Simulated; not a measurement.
How fast does Mn move in ZnS?

Theory: DFT PBE, scalar-relativistic, plane waves, PAW. (420 eV cutoff, 2×2×2 k-mesh, Gaussian smearing of 0.02 eV, collinear spin)

Host crystal, relaxed:

```
CELL_PARAMETERS angstrom
1.92310 1.11030 9.44929
-1.92310 1.11030 9.44929
0.00000 -2.22061 9.44929
ATOMIC_POSITIONS crystal
Zn 0.99997 0.99997 0.99997
Zn 0.22225 0.22225 0.22225
Zn 0.44453 0.44453 0.44453
S 0.08330 0.08330 0.08330
S 0.52785 0.52785 0.52785
S 0.30543 0.30543 0.30543
```

In a supercell of 18 host sites, Mn trades places with a neighbouring Zn vacancy, moving 3.84 Å. Climbing-image nudged elastic band at fixed cell; the order of the saddle wasn't checked, and the small cell leaves errors of about a tenth of an eV.

| image | path (Å) | E − E(0) (eV) |
| --- | --- | --- |
| 0 | 0.00 | 0.000 |
| 1 | 1.17 | 1.368 |
| 2 | 2.35 | 0.793 |
| 3 | 3.52 | 1.390 |
| 4 | 4.75 | 0.000 |

What are the barriers forward and back, and what attempt frequency does the shape suggest?

Forward 1.39 eV, back 1.39 eV, the ends being level. For a sinusoidal profile E_b sin²(πx/l), with the Mn atom alone moving, ν = (1/l)√(E_b/2m) = 2.9×10¹² s⁻¹, within an order of magnitude of the customary 10¹³ s⁻¹; a true prefactor needs the vibrations at the minimum and at the saddle.

With ν = 10¹³ s⁻¹, how often does the exchange happen at 300, 600 and 1000 K once atom and vacancy are neighbours, taking the host as solid throughout? Does that give the diffusivity?

k = ν exp(−E_b/k_BT):
| T (K) | k (1/s) | wait (s) |
| --- | --- | --- |
| 300 | 4.4×10⁻¹¹ | 2.3×10¹⁰ |
| 600 | 21 | 0.048 |
| 1000 | 9.8×10⁵ | 1.0×10⁻⁶ |

No. The atom can jump only when a vacancy is beside it, so where vacancies are thermal the activation energy of diffusion adds the vacancy's formation energy less any binding to Mn; where doping, quenching or off-stoichiometry fixes their number, it doesn't. And repeated exchanges only swap the two back and forth: Mn gets on when the vacancy moves round it by other jumps, which the correlation factor counts. An error of 0.1 eV in the barrier changes k by a factor of 48 at 300 K and 3.2 at 1000 K.

Cost: 1 run of about 41 core-minutes, on Intel Xeon Processor @ 2.70GHz (shared hosts).